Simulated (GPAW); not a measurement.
# LiF (Griceite) (Fm-3m) in GPAW: notebook, part 2 of 2

GPAW 26.7.0.

## Step 4: Relaxation of cell and atoms, PBEsol, target pressure 5 GPa, at which the enthalpy is minimised

run.py

```python
from ase import Atoms
from ase.filters import FrechetCellFilter
from ase.io import write
from ase.optimize import BFGS
from ase.units import GPa
from gpaw import GPAW, PW, setup_paths

setup_paths.insert(0, '.')

atoms = Atoms(['F', 'Li'],
              cell=[[0.0, 2.014, 2.014],
                    [2.014, 0.0, 2.014],
                    [2.014, 2.014, 0.0]],
              scaled_positions=[[0.5, 0.5, 0.5],
                                [0.0, 0.0, 0.0]],
              pbc=True)

calc = GPAW(mode=PW(800),
            xc='PBEsol',
            kpts={'size': (11, 11, 11), 'gamma': True},
            occupations={'name': 'fermi-dirac', 'width': 0.05},
            nbands=11,
            convergence={'density': 1e-05, 'forces': 0.0001},
            maxiter=150,
            txt='gpaw.txt')
atoms.calc = calc
opt = BFGS(FrechetCellFilter(atoms, scalar_pressure=5 * GPa), trajectory='relax.traj', logfile='-')
done = opt.run(fmax=0.02, steps=60)
calc.write('gs.gpw')
write('result.traj', atoms)
print('Converged:', done)
print('Cell:', atoms.cell.cellpar().round(4))
print('Volume:', round(atoms.get_volume(), 4))
print(atoms.get_scaled_positions().round(5))
```

Potentials or basis: PAW data sets generated in the run's folder for this functional, pw.

Command:

```sh
$ gpaw-setup -f PBEsol F Li
$ OMP_NUM_THREADS=1 python run.py
```

gpaw.txt:

```text
__  _  _
 | _ |_)|_||  |
 |__||  | ||/\| - 26.7.0

Input parameters:
  mode=PW(ecut=800.0),
  convergence={'density': 1e-05, 'forces': 0.0001},
  kpts=MonkhorstPack(size=(11, 11, 11), gamma=True),
  maxiter=150,
  nbands=11,
  occupations=Occupations(name='fermi-dirac', width=0.05),
  xc=XC(name='PBEsol')

Diagonalizing LCAO Hamiltonian
Converting LCAO to pw mode

              F

       Li

Atoms  # Å, Bohr magnetons
|   | symbol |        x |        y |        z |    initial magnetic moments |
|---|--------|----------|----------|----------|-----------------------------|
| 0 |      F | 2.014000 | 2.014000 | 2.014000 | ( 0.0000,  0.0000,  0.0000) |
| 1 |     Li | 0.000000 | 0.000000 | 0.000000 | ( 0.0000,  0.0000,  0.0000) |

Unit cell  # Å
| periodic |        x |        y |        z |  lengths |    angles |
|----------|----------|----------|----------|----------|-----------|
|      yes | 0.000000 | 2.014000 | 2.014000 | 2.848226 | 60.000000 |
|      yes | 2.014000 | 0.000000 | 2.014000 | 2.848226 | 60.000000 |
|      yes | 2.014000 | 2.014000 | 0.000000 | 2.848226 | 60.000000 |

Number of symmetries: 48
Symmetry operations  # r_c * U_cc + t_c -> r_c
|    | kind |            matrix            |
|----|------|------------------------------|
|  0 |  σ   |  1, 0, 0,  1, 0,-1,  1,-1, 0 |
|  1 |  C2  |  1, 0, 0,  1,-1, 0,  1, 0,-1 |
|  2 |  E   |  1, 0, 0,  0, 1, 0,  0, 0, 1 |
|  3 |  σ   |  1, 0, 0,  0, 0, 1,  0, 1, 0 |
|  4 |  C4  |  1, 0,-1,  1, 0, 0,  1,-1, 0 |
|  5 |  S6  |  1, 0,-1,  1,-1, 0,  1, 0, 0 |
|  6 |  σ   |  1, 0,-1,  0, 1,-1,  0, 0,-1 |
|  7 |  C3  |  1, 0,-1,  0, 0,-1,  0, 1,-1 |
|  8 |  S6  |  1,-1, 0,  1, 0, 0,  1, 0,-1 |
[... 219 lines left out ...]
Gap: 8.882 eV
Transition (v -> c):
  (s=0, k=0, n=3, [0.00, 0.00, 0.00]) -> (s=0, k=0, n=4, [0.00, 0.00, 0.00])
No difference between direct/indirect transitions

Stress tensor  # eV/Ang^3
|        x |         y |         z |
|----------|-----------|-----------|
| 0.015627 |  0.000000 |  0.000000 |
| 0.000000 |  0.015627 | -0.000000 |
| 0.000000 | -0.000000 |  0.015627 |

Forces  # eV/Ang
|       x |        y |        z |
|---------|----------|----------|
[... 280 lines left out ...]
| 1 |     Li | 0.000000 | 0.000000 | 0.000000 | ( 0.0000,  0.0000,  0.0000) |

Unit cell  # Å
| periodic |        x |         y |        z |  lengths |    angles |
|----------|----------|-----------|----------|----------|-----------|
|      yes | 0.000000 |  1.949022 | 1.949022 | 2.756334 | 60.000000 |
|      yes | 1.949022 | -0.000000 | 1.949022 | 2.756334 | 60.000000 |
|      yes | 1.949022 |  1.949022 | 0.000000 | 2.756334 | 60.000000 |

Number of symmetries: 48
Symmetry operations  # r_c * U_cc + t_c -> r_c
|    | kind |            matrix            |
|----|------|------------------------------|
|  0 |  σ   |  1, 0, 0,  1, 0,-1,  1,-1, 0 |
|  1 |  C2  |  1, 0, 0,  1,-1, 0,  1, 0,-1 |
|  2 |  E   |  1, 0, 0,  0, 1, 0,  0, 0, 1 |
|  3 |  σ   |  1, 0, 0,  0, 0, 1,  0, 1, 0 |
|  4 |  C4  |  1, 0,-1,  1, 0, 0,  1,-1, 0 |
|  5 |  S6  |  1, 0,-1,  1,-1, 0,  1, 0, 0 |
|  6 |  σ   |  1, 0,-1,  0, 1,-1,  0, 0,-1 |
|  7 |  C3  |  1, 0,-1,  0, 0,-1,  0, 1,-1 |
|  8 |  S6  |  1,-1, 0,  1, 0, 0,  1, 0,-1 |
[... 218 lines left out ...]
Gap: 9.800 eV
Transition (v -> c):
  (s=0, k=0, n=3, [0.00, 0.00, 0.00]) -> (s=0, k=0, n=4, [0.00, 0.00, 0.00])
No difference between direct/indirect transitions

Stress tensor  # eV/Ang^3
|         x |         y |         z |
|-----------|-----------|-----------|
| -0.036377 | -0.000000 | -0.000000 |
| -0.000000 | -0.036377 | -0.000000 |
| -0.000000 | -0.000000 | -0.036377 |

Forces  # eV/Ang
|        x |        y |        z |
|----------|----------|----------|
| -0.00000 | -0.00000 | -0.00000 |  # F    0
|  0.00000 | -0.00000 | -0.00000 |  # Li   1
[... 7 lines left out ...]
Atoms  # Å, Bohr magnetons
|   | symbol |        x |        y |        z |    initial magnetic moments |
|---|--------|----------|----------|----------|-----------------------------|
| 0 |      F | 1.954796 | 1.954796 | 1.954796 | ( 0.0000,  0.0000,  0.0000) |
| 1 |     Li | 0.000000 | 0.000000 | 0.000000 | ( 0.0000,  0.0000,  0.0000) |

Unit cell  # Å
| periodic |        x |         y |        z |  lengths |    angles |
|----------|----------|-----------|----------|----------|-----------|
|      yes | 0.000000 |  1.954796 | 1.954796 | 2.764499 | 60.000000 |
|      yes | 1.954796 | -0.000000 | 1.954796 | 2.764499 | 60.000000 |
|      yes | 1.954796 |  1.954796 | 0.000000 | 2.764499 | 60.000000 |

Number of symmetries: 48
Symmetry operations  # r_c * U_cc + t_c -> r_c
|    | kind |            matrix            |
|----|------|------------------------------|
|  0 |  σ   |  1, 0, 0,  1, 0,-1,  1,-1, 0 |
|  1 |  C2  |  1, 0, 0,  1,-1, 0,  1, 0,-1 |
|  2 |  E   |  1, 0, 0,  0, 1, 0,  0, 0, 1 |
|  3 |  σ   |  1, 0, 0,  0, 0, 1,  0, 1, 0 |
|  4 |  C4  |  1, 0,-1,  1, 0, 0,  1,-1, 0 |
|  5 |  S6  |  1, 0,-1,  1,-1, 0,  1, 0, 0 |
|  6 |  σ   |  1, 0,-1,  0, 1,-1,  0, 0,-1 |
|  7 |  C3  |  1, 0,-1,  0, 0,-1,  0, 1,-1 |
|  8 |  S6  |  1,-1, 0,  1, 0, 0,  1, 0,-1 |
[... 217 lines left out ...]
Gap: 9.712 eV
Transition (v -> c):
  (s=0, k=0, n=3, [0.00, 0.00, 0.00]) -> (s=0, k=0, n=4, [0.00, 0.00, 0.00])
No difference between direct/indirect transitions

Stress tensor  # eV/Ang^3
|         x |         y |         z |
|-----------|-----------|-----------|
| -0.030747 |  0.000000 |  0.000000 |
|  0.000000 | -0.030747 |  0.000000 |
|  0.000000 |  0.000000 | -0.030747 |

Forces  # eV/Ang
|       x |       y |       z |
|---------|---------|---------|
| 0.00000 | 0.00000 | 0.00000 |  # F    0
| 0.00000 | 0.00000 | 0.00000 |  # Li   1

# Writing to gs.gpw (mode='')
```

Run time: 50 s. Hardware: 1 thread of Intel Xeon Platinum 8259CL at 2.50GHz (Skylake/Cascade Lake), shared host; peak memory 0.18 GiB.

What came out:

| Property | Result |
| --- | --- |
| Free energy | -9.7653 eV |
| Relaxed volume | 7.47 Å³/atom |
| Relaxed cell | a = 2.764 Å, b = 2.764 Å, c = 2.764 Å, α = 60.00°, β = 60.00°, γ = 60.00° |
| Space group after relaxing (to 0.05 Å) | Fm-3m (No. 225) |
| Energy change on relaxing (the enthalpy is what falls) | +12.8 meV/atom |
| Ionic steps | 4 |
| Pressure after relaxing | 4.9 GPa |
| Band gap on the k mesh | 9.71 eV, direct |

Step by step:
| step | energy change (eV) | largest force (eV/Å) | pressure (GPa) | volume (Å³) |
| --- | --- | --- | --- | --- |
| 1 | 0.0000 | 0.0000 | -2.50 | 16.34 |
| 2 | -0.0002 | 0.0000 | -1.93 | 16.20 |
| 3 | 0.0318 | 0.0000 | 5.83 | 14.81 |
| 4 | 0.0256 | 0.0000 | 4.93 | 14.94 |

Final structure:
```
F Li
1.0
     0.00000    1.95480    1.95480
     1.95480    0.00000    1.95480
     1.95480    1.95480    0.00000
F Li
1 1
Direct
  0.50000 0.50000 0.50000
  0.00000 0.00000 0.00000
```

Caveat: the data sets keep Ga 3d, Li 1s and Be 1s frozen, and some such compounds lay over 1.5 % in volume off other programs; the real-space grid changes only in steps as the cell moves; an odd mesh through Γ misses points on the zone boundary, where band edges often lie. PBEsol gaps usually lie below the measured ones, often by a third to a half.

## Step 5: Relaxation of cell and atoms, PBEsol, target pressure 10 GPa, at which the enthalpy is minimised

run.py: that of step 4 with these lines changed.

```diff
@@ -26,3 +26,3 @@
 atoms.calc = calc
-opt = BFGS(FrechetCellFilter(atoms, scalar_pressure=5 * GPa), trajectory='relax.traj', logfile='-')
+opt = BFGS(FrechetCellFilter(atoms, scalar_pressure=10 * GPa), trajectory='relax.traj', logfile='-')
 done = opt.run(fmax=0.02, steps=60)
```

Command:

```sh
$ gpaw-setup -f PBEsol F Li
$ OMP_NUM_THREADS=1 python run.py
```

Wall time 52 s (1 thread of Intel Xeon Platinum 8259CL at 2.50GHz (Skylake/Cascade Lake), shared host); peak memory 0.18 GiB.

The run converged. Its results:

```
Free energy                                            : -9.7273 eV
Relaxed volume                                         : 7.15 Å³/atom
Relaxed cell                                           : a = 2.724 Å, b = 2.724 Å, c = 2.724 Å, α = 60.00°, β = 60.00°, γ = 60.00°
Space group after relaxing (to 0.05 Å)                 : Fm-3m (No. 225)
Energy change on relaxing (the enthalpy is what falls) : +31.8 meV/atom
Ionic steps                                            : 4
Pressure after relaxing                                : 9.7 GPa
Band gap on the k mesh                                 : 10.16 eV, direct
```

The path:
| step | energy change (eV) | largest force (eV/Å) | pressure (GPa) | volume (Å³) |
| --- | --- | --- | --- | --- |
| 1 | 0.0000 | 0.0000 | -2.50 | 16.34 |
| 2 | -0.0002 | 0.0000 | -1.55 | 16.12 |
| 3 | 0.0867 | 0.0000 | 12.18 | 14.01 |
| 4 | 0.0636 | 0.0000 | 9.74 | 14.29 |

Final structure:
```
F Li
1.0
     0.00000    1.92618    1.92618
     1.92618    0.00000    1.92618
     1.92618    1.92618    0.00000
F Li
1 1
Direct
  0.50000 0.50000 0.50000
  0.00000 0.00000 0.00000
```

Levels at points of the mesh, in eV from the valence-band top:
| k point | band 1 | band 2 | band 3 | band 4 | band 5 | band 6 | band 7 |
| --- | --- | --- | --- | --- | --- | --- | --- |
| (0.00, 0.00, 0.00) | -20.35 | 0.00 | 0.00 | 0.00 | 10.16 | 25.39 | 25.39 |

Caveat: the data sets keep Ga 3d, Li 1s and Be 1s frozen, and some such compounds lay over 1.5 % in volume off other programs; the real-space grid changes only in steps as the cell moves; an odd mesh through Γ misses points on the zone boundary, where band edges often lie.

## Step 6: Summary

| cell | target pressure | gap on the mesh (eV) | pressure (GPa) |
| --- | --- | --- | --- |
| relaxed | - | 9.20 | 0.1 |
| relaxed to 2 GPa | 2 GPa | 9.44 | 2.3 |
| relaxed to 5 GPa | 5 GPa | 9.71 | 4.9 |
| relaxed to 10 GPa | 10 GPa | 10.16 | 9.7 |

Alike in all rows: task relaxation of cell and atoms; level PBEsol; potentials or basis PAW data sets generated in the run's folder for this functional, pw; no spin polarisation; k mesh 11 × 11 × 11; cutoff (eV) 800; smearing fermi-dirac 0.05 eV.

Caveats: the data sets keep Ga 3d, Li 1s and Be 1s frozen, and some such compounds lay over 1.5 % in volume off other programs; the real-space grid changes only in steps as the cell moves; an odd mesh through Γ misses points on the zone boundary, where band edges often lie.

Total energies depend on the potentials used, so only differences within one code and one set of settings carry meaning.
